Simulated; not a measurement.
# HgSe: the cost of one run

Method: DFT PBE, scalar-relativistic, plane waves, PAW.

3 further runs of the same task are left out: 3 set aside as unsound or not needed.

### Step 1. Starting point

It takes space group P3_121 (No. 152, trigonal). The conventional cell has a = 4.726 Å, b = 4.726 Å, c = 10.416 Å, α = 90.00°, β = 90.00°, γ = 120.00°. Around Hg (site symmetry 2) lie 2 Te at 2.74 Å. Around Te (site symmetry 2) lie 2 Hg at 2.74 Å.

As a file:

```cif
data_structure
_symmetry_space_group_name_H-M 'P 1'
_symmetry_Int_Tables_number 1
_cell_length_a 4.7258
_cell_length_b 4.7258
_cell_length_c 10.4156
_cell_angle_alpha 90.000
_cell_angle_beta 90.000
_cell_angle_gamma 120.000
_cell_volume 201.45
loop_
_atom_site_label
_atom_site_type_symbol
_atom_site_fract_x
_atom_site_fract_y
_atom_site_fract_z
_atom_site_occupancy
Hg1 Hg 0.31868 0.31868 0.00000 1
Hg2 Hg 0.00000 0.68132 0.66667 1
Hg3 Hg 0.68132 0.00000 0.33333 1
Te1 Te 0.48660 0.48660 0.50000 1
Te2 Te 0.00000 0.51340 0.16667 1
Te3 Te 0.51340 0.00000 0.83333 1
```

It goes back to an entry of the Materials Project, which need not be the stable form.

This cell was relaxed beforehand with the same method: volume 33.57 Å³/atom, gap on the mesh 0.60 eV.

### Step 2. Te → Se: the starting cell

HgSe starts from the relaxed positions of HgTe, with all lengths scaled by 0.955, a guess from tabulated radii.

### Step 3. Quick check of gap, pressure and forces (HgSe)

input.yaml reads:

```yaml
crystal:
  lattice:
    - [4.5118691092, 0.0, 0.0]
    - [-2.2559345546, 3.9073932671, 0.0]
    - [0.0, 0.0, 9.9442075481]
  atoms:
    - { symbol: Hg, position: [0.3186779316, 0.3186779316, 0.0] }
    - { symbol: Hg, position: [0.0, 0.6813220684, 0.6666666667] }
    - { symbol: Hg, position: [0.6813220684, 0.0, 0.3333333333] }
    - { symbol: Se, position: [0.486601702, 0.486601702, 0.5] }
    - { symbol: Se, position: [0.0, 0.513398298, 0.1666666667] }
    - { symbol: Se, position: [0.513398298, 0.0, 0.8333333333] }
basis:
  ecutwfc: 420
kpoints:
  mp_grid: { grid: [6, 6, 2] }
hamiltonian:
  xc: pbe
scf:
  occupations: { method: gaussian, width: 0.1 }
output:
  forces: true
  stress: true
  eigenvalues: true
```

Command:

```bash
dft run input.yaml --threads 1 --pin off --max-ram 2560MiB --backend cpu --events-out ev --progress --plain --runs-dir out
```

Q: Estimate wall time and peak memory on 1 thread of Intel Xeon Platinum 8375C at 2.90GHz (Ice Lake), shared host.

About 8.4 s, with a peak of 0.48 GiB.
